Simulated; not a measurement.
# CaAs2Pd2 (I4/mmm): relaxation of cell and atoms with r2SCAN+rVV10

Aim: the relaxation of cell and atoms of CaAs2Pd2 with r2SCAN+rVV10.

Program: an electronic-structure code. These are calculated values, not measurements. Logs are shortened: lines on timing, memory, paths and dates and some standing lists are left out, and cuts for length are marked.

**1. The crystal as given**

It takes space group I4/mmm (No. 139, tetragonal). The conventional cell has a = 4.310 Å, b = 4.310 Å, c = 10.227 Å, α = 90.00°, β = 90.00°, γ = 90.00°. Pd (site symmetry -4m2) is surrounded by 4 As at 2.53 Å. As (site symmetry 4mm) is surrounded by 1 As at 2.46 Å and 4 Pd at 2.53 Å. Around Ca (site symmetry 4/mmm) lie 8 As at 3.29 Å and 8 Pd at 3.34 Å.

The cell is a database's computed one.

**2. Relaxation of cell and atoms, r2SCAN+rVV10**

File input.yaml:

```yaml
crystal:
  lattice:
    - [-2.1548951894, 2.1548951894, 5.1133625126]
    - [2.1548951894, -2.1548951894, 5.1133625126]
    - [2.1548951894, 2.1548951894, -5.1133625126]
  atoms:
    - { symbol: Pd, position: [0.25, 0.75, 0.5] }
    - { symbol: Pd, position: [0.75, 0.25, 0.5] }
    - { symbol: As, position: [0.62025268, 0.62025268, 0.0] }
    - { symbol: As, position: [0.37974732, 0.37974732, 0.0] }
    - { symbol: Ca, position: [0.0, 0.0, 0.0] }
hamiltonian:
  xc: r2scan
  pseudopotentials: { kind: paw }
  dispersion: rvv10
kpoints:
  mp_grid: { grid: [9, 9, 9] }
scf:
  occupations: { method: fermi_dirac, width: 0.05 }
output:
  forces: true
  stress: true
  eigenvalues: true
  write_density: true
  write_potential: true
  elf: true
  volumetric_format: npy
relax:
  f_tol: 0.01
  max_steps: 40
  cell: { stress_tol: 0.05 }
```

Potentials or basis: built-in PAW.

On the command line:

```
$ dft run input.yaml --threads 2 --pin off --max-ram 5632MiB --backend cpu --events-out ev --progress --plain --runs-dir out
```

The log of the run:

```text
Warning: RAYON_NUM_THREADS=2 ignored (pool sized by the plan → 2); use --threads N
Engine: dft, aarch64-unknown-linux-gnu
Pseudopotentials: kind: paw
Pseudopotential: Pd, paw, valence charge 18, recommended cutoff 500 eV (meta_gga), Pd.paw
Pseudopotential: As, paw, valence charge 15, recommended cutoff 500 eV (meta_gga), As.paw
Pseudopotential: Ca, paw, valence charge 10, recommended cutoff 500 eV (meta_gga), Ca.paw
Functional definition: r2SCAN+rVV10
  parameter k0 = 0.174
  parameter k1 = 0.065
  parameter a1 = 4.9479
  exchange = r2scan_x(k0 = k0, k1 = k1, a1 = a1)
  correlation = r2scan_c + rvv10(11.95, 0.0093)
Crystal: 5 atoms, lattice volume = 94.977 Å³
Basis set: ecut = 500 eV, 2435 PW (Γ), exchange–correlation on 200×200×200 points (64 copies of the dense FFT grid, shifted against one another)
Bands: 46, of which v1, the nominal top of the filled ones, is band 38 counted from 1 (37 counted from 0)
Symmetry: 16 space group operations
Space group: I4/mmm (ITA 139), of the structure as read, at distance tolerance 4.6e-5 Å
k-points: 75 of 729
Non-local potential: Pd, projectors of the file, l = 0: 2, l = 1: 2, l = 2: 2, l = 3: 1
Non-local potential: As, projectors of the file, l = 0: 2, l = 1: 2, l = 2: 3, l = 3: 1
Non-local potential: Ca, projectors of the file, l = 0: 3, l = 1: 2, l = 2: 2
PAW form: soft (Blöchl's): semilocal exchange-correlation on the pseudo side does not see the compensation charge
rVV10 density: all electrons in the spheres
PAW frozen core: Pd, regenerated for the run's functional (the file was generated under x = pbe(κ = 0.804, μ = 0.2195149727645171), c = pbe(β = 0.06672455060314922))
PAW frozen core: As, regenerated for the run's functional (the file was generated under x = pbe(κ = 0.804, μ = 0.2195149727645171), c = pbe(β = 0.06672455060314922))
PAW frozen core: Ca, regenerated for the run's functional (the file was generated under x = pbe(κ = 0.804, μ = 0.2195149727645171), c = pbe(β = 0.06672455060314922))
PAW one-centre angular grid: Pd, 590 points (default); XC on 160 Gauss nodes
PAW one-centre angular grid: As, 590 points (default); XC on 160 Gauss nodes
PAW one-centre angular grid: Ca, 302 points (default); XC on 160 Gauss nodes
Initial density: superposition of atomic densities (neutral atoms: chi_scale 0, normalization atom), corrected by the library's trained network
Initial wavefunctions: pseudopotential atomic-orbital guess
Functional: x = r2scan, c = r2scan + rvv10(b = 11.95, C = 0.0093); τ floored in thin density (d = 2e-4 eV/Å³)
SCF iter   1: F=—  HF=-25519.752025 eV  |F-HF|=—  |Δ(HF+E_count)|=         —  Δρ=1.02e-2  dr2=1.14e-1  dr2_τ=1.97e-2  ethr=1.77e-3  ⟨swp⟩=6.9  Hψ=13931  notcnv=0  defer=24
preconditioner: auto → Kerker (q_TF=auto, 2.629 Å⁻¹)  [metal: Δε(μ)=0.022 eV  Ē_g=11.031 eV  σ=0.050 eV  W_gap=0.11  n_scr=32 (ndim 8)  ℏωp=23.5 eV  f_vac=0.000  D(μ)=2.29/eV (n_scr^D=14)]
SCF iter   2: F=—  HF=-25519.806798 eV  |F-HF|=—  |Δ(HF+E_count)|=   5.48e-2  Δρ=5.19e-3  dr2=2.65e-2  dr2_τ=1.34e-3  ethr=1.50e-4  ⟨swp⟩=3.5  Hψ=6513  notcnv=0  defer=156
SCF iter   3: F=—  HF=-25519.802799 eV  |F-HF|=—  |Δ(HF+E_count)|=   4.00e-3  Δρ=1.99e-3  dr2=8.76e-3  dr2_τ=2.02e-4  ethr=3.48e-5  ⟨swp⟩=2.7  Hψ=5571  notcnv=0  defer=156
SCF iter   4: F=—  HF=-25519.801060 eV  |F-HF|=—  |Δ(HF+E_count)|=   1.74e-3  Δρ=7.70e-4  dr2=9.16e-4  dr2_τ=5.05e-5  ethr=1.15e-5  ⟨swp⟩=2.0  Hψ=4702  notcnv=0  defer=156
SCF iter   5: F=—  HF=-25519.800984 eV  |F-HF|=—  |Δ(HF+E_count)|=   7.64e-5  Δρ=2.67e-4  dr2=1.04e-4  dr2_τ=9.25e-6  ethr=1.21e-6  ⟨swp⟩=2.3  Hψ=4833  notcnv=0  defer=156
SCF iter   6: F=—  HF=-25519.800936 eV  |F-HF|=—  |Δ(HF+E_count)|=   4.75e-5  Δρ=1.21e-4  dr2=1.44e-5  dr2_τ=5.67e-7  ethr=1.37e-7  ⟨swp⟩=2.0  Hψ=5466  notcnv=0  defer=156
SCF iter   7: F=—  HF=-25519.800919 eV  |F-HF|=—  |Δ(HF+E_count)|=   1.74e-5  Δρ=3.68e-5  dr2=1.53e-6  dr2_τ=5.34e-8  ethr=1.89e-8  ⟨swp⟩=2.0  Hψ=5702  notcnv=0  defer=156
[... 46 lines left out ...]
iter 1 solved again at ethr=2.88e-7 eV; its pass at ethr=3.10e-3 eV (dr2=2.19e-4 eV) is discarded
SCF iter   1: F=—  HF=-25519.810331 eV  |F-HF|=—  |Δ(HF+E_count)|=         —  Δρ=6.18e-5  dr2=4.72e-7  dr2_τ=3.04e-6  ethr=2.88e-7  ⟨swp⟩=3.0  Hψ=22371  notcnv=0
preconditioner: auto → Kerker (q_TF=auto, 2.636 Å⁻¹)  [metal: Δε(μ)=0.028 eV  Ē_g=11.009 eV  σ=0.050 eV  W_gap=0.14  n_scr=32 (ndim 8)  ℏωp=23.7 eV  f_vac=0.000  D(μ)=2.12/eV (n_scr^D=10)]
SCF iter   2: F=—  HF=-25519.810257 eV  |F-HF|=—  |Δ(HF+E_count)|=   7.45e-5  Δρ=3.26e-5  dr2=1.91e-7  dr2_τ=1.75e-7  ethr=6.20e-10  ⟨swp⟩=2.0  Hψ=6302  notcnv=0
SCF iter   3: F=—  HF=-25519.810257 eV  |F-HF|=—  |Δ(HF+E_count)|=   3.79e-7  Δρ=7.53e-6  dr2=3.14e-8  dr2_τ=1.08e-8  ethr=2.51e-10  ⟨swp⟩=2.0  Hψ=4500  notcnv=0
SCF iter   4: F=—  HF=-25519.810257 eV  |F-HF|=—  |Δ(HF+E_count)|=   7.14e-9  Δρ=1.73e-6  dr2=1.92e-9  dr2_τ=2.12e-10  ethr=4.13e-11  ⟨swp⟩=2.0  Hψ=6148  notcnv=0
SCF iter   5: F=—  HF=-25519.810257 eV  |F-HF|=—  |Δ(HF+E_count)|=   1.51e-9  Δρ=4.18e-7  dr2=2.16e-10  dr2_τ=8.32e-12  ethr=2.52e-12  ⟨swp⟩=2.1  Hψ=5406  notcnv=0
SCF iter   6: F=—  HF=-25519.810257 eV  |F-HF|=—  |Δ(HF+E_count)|=  2.55e-11  Δρ=3.31e-7  dr2=1.17e-10  dr2_τ=8.39e-12  ethr=1.00e-12  ⟨swp⟩=6.1  Hψ=14875  notcnv=0
SCF iter   7: F=-25519.810257 eV  HF=-25519.810257 eV  |F-HF|=0.00e0  |Δ(HF+E_count)|=  5.09e-11  Δρ=6.76e-8  dr2=4.57e-12  dr2_τ=1.09e-12  ethr=1.00e-12  ⟨swp⟩=5.0  Hψ=14676  notcnv=0
SCF 5 converged in 7 iterations: F = -25519.810257 eV  dr2 = 4.57e-12
relax step   5: F+E_penalty+E_count = -25519.81025708 eV  Δ(F+E_penalty+E_count) = +1.135e-3 eV  max|allowed force component| = 1.166e-3 eV/Å  Δτ_max = 0.0000 Å  P = -0.012 GPa  Ω = 93.329 Å³  stress off target by 2.12e-2 GPa  SCF on the basis re-selected at this cell (its energy is not comparable with the rows above)  (7 SCF iters)
basis re-selected at this cell: Δ(F+E_penalty+E_count) = +1.135e-3 eV, ΔP = -0.007 GPa vs the last step (what re-selecting the basis moved, of the pressure what is left beyond the Pulay correction that the steps carried, after the strain that the cell walked since its last selection, with what the two solves' SCF thresholds leave and, on support functions, any second-order correction that the steps lacked; it is no measure of the basis error at this ecutwfc). This SCF's stress stands 2.12e-2 GPa from its target on what of the cell is left free (relax.cell.stress_tol is 5.00e-2 GPa) and its largest allowed force component is 1.17e-3 eV/Å (relax.f_tol is 1.00e-2 eV/Å): within both
SCF converged after 7 iterations
Free energy (F): -25519.810257 eV
Harris-Foulkes:  -25519.810257 eV  (|F-HF|=0.00e0)
Internal energy: -25519.793359 eV  (E = F + TS)
E sigma→0 (E₀):  -25519.801808 eV
Entropy (-TS):   -0.016898 eV (-3.380 meV/atom)
Fermi energy:    13.988875 eV
--- Per-component energies (eV) ---
  E_band       = -1017.043093
  E_kinetic    = 1519.157680
  E_local      = -8919.714862  (includes V_loc(G=0)·N_el)
  E_nonlocal   = -839.154075
  E_hartree    = 4160.065836
  E_xc         = -601.265925
  E_vxc        = -830.444915  (∫ρ·V_xc dr)
  E_paw        = -12107.084956  (= ΣΔE_a)
  E_vpaw       = -322.725769  (= ΣTr[D̂ρ^β])
  E_aug_tail   = 0.000135  (compensation charges beyond the density's cutoff)
  E_vtau       = 55.707138  (kinetic-family band-sum trace: ∫τ·v_τ [+ j·A + Jᵃ·Aᵃ] dr)
  E_ewald      = -8727.757538
  E_core_change = -4.039654  (= ΣΔE_core)
  E_smearing   = -0.016898  (= −TS)
  E_closure    = 0.000000  (closes the sum)
  Σ components = -25519.810257   (vs F -25519.810257, Δ=0.00e0)
--- Forces (eV/Å), atoms counted from 1 ---
  atom   1  Pd    -0.00000000     0.00000000    -0.00000000
  atom   2  Pd     0.00000000    -0.00000000     0.00000000
  atom   3  As    -0.00000000    -0.00000000    -0.00116563
  atom   4  As     0.00000000    -0.00000000     0.00116563
  atom   5  Ca     0.00000000    -0.00000000    -0.00000000
  max |Σ_I F_I| component: 1.73e-18 eV/Å
--- Stress (GPa, compression-positive) ---
       -0.021156      -0.000000       0.000000
       -0.000000      -0.021156      -0.000000
        0.000000      -0.000000       0.006335
  P = ⅓ Tr σ = -0.0120 GPa (-0.120 kbar)
--- Band table (eV; the first three rows and the last of 75) ---
  k-point 0: bands = ["-73.0768", "-73.0658", "-38.0358", "-38.0358", "-38.0198", "-38.0030", "-37.9579", "-37.9579", "-28.9714", "-22.9742", "-22.9070", "-22.9070", "-22.8604", "-22.8604", "-22.8408", "-22.8237", "-22.8203", "-22.8183", "-22.8123", "-9.1183", "-9.1183", "-9.1079", "0.0837", "3.0812", "7.0311", "8.5265", "8.5265", "9.4002", "9.8589", "10.3934", "10.3934", "11.2155", "11.2245", "11.7006", "12.6069", "12.6273", "12.6273", "14.3577", "14.3577", "14.9493", "16.0439", "17.6801", "18.1155", "18.4208", "18.7330", "19.2495"]
  k-point 1: bands = ["-73.0761", "-73.0664", "-38.0370", "-38.0259", "-38.0188", "-38.0039", "-37.9682", "-37.9570", "-28.9710", "-22.9742", "-22.9072", "-22.9071", "-22.8607", "-22.8605", "-22.8408", "-22.8237", "-22.8201", "-22.8183", "-22.8124", "-9.1239", "-9.1219", "-9.1070", "0.1868", "3.0919", "7.1848", "8.3276", "8.6118", "9.5387", "9.7408", "10.2173", "10.6805", "11.1442", "11.1590", "11.5420", "11.7758", "12.4450", "13.1341", "13.6070", "13.9675", "15.9928", "16.5195", "17.9032", "17.9820", "18.4494", "19.1186", "19.4548"]
  k-point 2: bands = ["-73.0745", "-73.0680", "-38.0398", "-38.0161", "-38.0063", "-38.0007", "-37.9942", "-37.9548", "-28.9701", "-22.9741", "-22.9078", "-22.9073", "-22.8613", "-22.8608", "-22.8408", "-22.8237", "-22.8196", "-22.8181", "-22.8125", "-9.1359", "-9.1308", "-9.1047", "0.4349", "3.1222", "7.4704", "8.1319", "8.8320", "9.5476", "9.6678", "9.8537", "10.8940", "10.9714", "11.2165", "11.2187", "11.2836", "11.9587", "12.8606", "13.2830", "13.5507", "17.0401", "17.4057", "17.6480", "18.1782", "18.2135", "19.1418", "19.1940"]
  k-point 74: bands = ["-73.0765", "-73.0661", "-38.0336", "-38.0335", "-38.0194", "-38.0034", "-37.9604", "-37.9603", "-28.9710", "-22.9741", "-22.9070", "-22.9068", "-22.8608", "-22.8606", "-22.8409", "-22.8254", "-22.8186", "-22.8175", "-22.8131", "-9.1232", "-9.1173", "-9.1134", "0.6449", "2.1090", "7.5302", "8.8624", "8.8940", "9.4893", "9.5739", "9.6827", "9.7402", "10.8608", "11.6180", "11.8242", "12.0022", "12.7724", "13.6398", "14.8121", "15.8122", "16.4881", "16.6186", "16.6606", "17.4743", "17.5506", "18.1218", "18.2678"]
--- Relaxed structure (4 steps of the walk, 4 accepted, 1 SCFs on fresh bases) ---
  F+E_penalty+E_count = -25519.81025708 eV   max|allowed force component| = 1.166e-3 eV/Å   (the final SCF, on the basis selected at the relaxed cell)
  cell:  # Å, volume = 93.3291 Å³
    - [-2.1367466484954254, 2.1367466484954254, 5.1103535066113865]
    - [2.1367466484954254, -2.1367466484954254, 5.1103535066113865]
    - [2.1367466484954254, 2.1367466484954254, -5.1103535066113865]
  atoms:
    - { symbol: Pd, position: [0.25, 0.7500000000000002, 0.5000000000000001] }
    - { symbol: Pd, position: [0.7500000000000002, 0.25, 0.5000000000000001] }
    - { symbol: As, position: [0.6190860546187185, 0.6190860546187185, -7.650758226096402e-35] }
    - { symbol: As, position: [0.38091394538128165, 0.38091394538128165, -8.226161151032371e-35] }
    - { symbol: Ca, position: [-5.088794716888016e-20, -5.088794716888015e-20, 2.69520416450504e-35] }
```

Run time: 2.1 min. Hardware: 2 threads of Arm Neoverse V2, shared host; peak memory 1.2 GiB.

Results:

```yaml
Free_energy: -25519.8103 eV
Relaxed_volume: 18.67 Å³/atom
Relaxed_cell: a = 5.937 Å, b = 5.937 Å, c = 5.937 Å, α = 137.81°, β = 137.81°, γ = 61.19°
Space_group_after_relaxing_to_0.05_Å: I4/mmm (No. 139)
Energy_gained_by_relaxing: 1.9 meV/atom
Ionic_steps: 5
Pressure_after_relaxing: 0.0 GPa
Band_gap_on_the_k_mesh: none (metal or under the smearing width)
```

The path:
```csv
step,energy change (eV),largest force (eV/Å),volume (Å³)
1,0.0000,0.0347,94.98
2,-0.0100,0.0826,93.06
3,-0.0104,0.0261,93.33
4,-0.0105,0.0011,93.33
5,-0.0093,0.0012,93.33
```

Final structure:
```cif
data_structure
_symmetry_space_group_name_H-M 'P 1'
_symmetry_Int_Tables_number 1
_cell_length_a 5.9369
_cell_length_b 5.9369
_cell_length_c 5.9369
_cell_angle_alpha 137.811
_cell_angle_beta 137.811
_cell_angle_gamma 61.193
_cell_volume 93.33
loop_
_atom_site_label
_atom_site_type_symbol
_atom_site_fract_x
_atom_site_fract_y
_atom_site_fract_z
_atom_site_occupancy
Pd1 Pd 0.25000 0.75000 0.50000 1
Pd2 Pd 0.75000 0.25000 0.50000 1
As1 As 0.61909 0.61909 0.00000 1
As2 As 0.38091 0.38091 0.00000 1
Ca1 Ca 0.00000 0.00000 0.00000 1
```

Levels at points of the mesh, in eV from the Fermi level:
```tsv
k point	band 34	band 35	band 36	band 37	band 38	band 39	band 40	band 41	band 42	band 43
(0.00, 0.00, 0.00)	-2.29	-1.38	-1.36	-1.36	0.37	0.37	0.96	2.06	3.69	4.13
```

Caveat: the plane-wave basis is chosen anew once the cell has moved, so the energies of steps on either side of that aren't comparable; pairwise dispersion overbinds metals, which lowers pressure and volume; the PAW data sets come from PBE, with cores solved anew for the run's functional, which leaves a small shift of forces and pressure.
